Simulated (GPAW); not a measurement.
Runs of GPAW 26.7.0 on TePb. The structure is cubic, space group Fm-3m (No. 225). The conventional cell has a = 6.462 Å, b = 6.462 Å, c = 6.462 Å, α = 90.00°, β = 90.00°, γ = 90.00°. Around Pb (site symmetry m-3m) lie 6 Te at 3.23 Å. Te (site symmetry m-3m) has 6 Pb at 3.23 Å as nearest neighbours. 

```csv
task,level,potentials or basis,spin,cell,k mesh,optimizer,fmax,max steps,convergence,eigensolver,gap on the mesh (eV),pressure (GPa),relaxed volume (Å³/atom)
single point,TB-mBJ,"GPAW PAW data sets for LDA (gpaw-data 1.2.1), pw",off,as given,8 × 8 × 8,-,-,-,-,-,1.06,-,-
relaxation of cell and atoms,PBEsol+D3(BJ),"PAW data sets generated in the run's folder for this functional, pw",off,relaxed,7 × 7 × 7,BFGS,0.02 eV/Å,60,density=1e-05 forces=0.0001,-,-,0.0,(a)
relaxation of cell and atoms,PBEsol,"PAW data sets generated in the run's folder for this functional, pw",off,relaxed,7 × 7 × 7,BFGS,0.02 eV/Å,60,density=1e-05 forces=0.0001,-,-,0.0,33.18
relaxation of cell and atoms,PBEsol+D3,"PAW data sets generated in the run's folder for this functional, pw",off,relaxed,7 × 7 × 7,BFGS,0.02 eV/Å,60,density=1e-05 forces=0.0001,-,-,0.1,32.50
band structure,BLYP,"PAW data sets generated in the run's folder for this functional, pw","SOC, no magnetisation",as given,6 × 6 × 6,-,-,-,-,davidson,0.20,(b),-
relaxation of cell and atoms,PBEsol+D4,"PAW data sets generated in the run's folder for this functional, pw",off,relaxed,7 × 7 × 7,BFGS,0.02 eV/Å,60,density=1e-05 forces=0.0001,-,-,0.0,32.37
relaxation of cell and atoms,PBEsol+D3(BJ)+ATM,"PAW data sets generated in the run's folder for this functional, pw",off,relaxed,7 × 7 × 7,BFGS,0.02 eV/Å,60,density=1e-05 forces=0.0001,-,-,0.0,31.90
```

Alike in all rows: cutoff (eV) 600; smearing fermi-dirac 0.05 eV.

Question: Fill in the values left out.

Answer: (a) 31.78; (b) 5.1.

Caveats: the real-space grid changes only in steps as the cell moves (some runs); a model potential gives levels but no total energy (some runs); the PAW data sets were made with another functional, which shifts forces and pressure a little (some runs); spin-orbit coupling is left out, which as a rule narrows the gap of such compounds by several tenths of an eV (some runs); spin-orbit coupling was added after a scalar SCF, so levels and gaps hold it while energy, forces, pressure and moments don't (some runs); this program's spin-orbit splittings come out too wide for heavy elements (some runs).

A k mesh can miss the band edges, and rows without SOC leave out spin-orbit coupling on Pb, Te.

Runs at the PBE level aren't shown here.

Run times: 7 timed runs behind this (inputs of 2 atoms) took 51 s to 2.2 min of wall time each (median 78 s), on one thread of various AMD EPYC and Arm Neoverse processors. For example: BLYP band structure, 51 s; PBEsol cell relaxation, 59 s; PBEsol+D3 cell relaxation, 61 s; PBEsol+D3(BJ) cell relaxation, 78 s; TB-mBJ single point, 83 s; PBEsol+D4 cell relaxation, 2.2 min. Each time covers all that its run computed. The hosts were shared with other jobs.
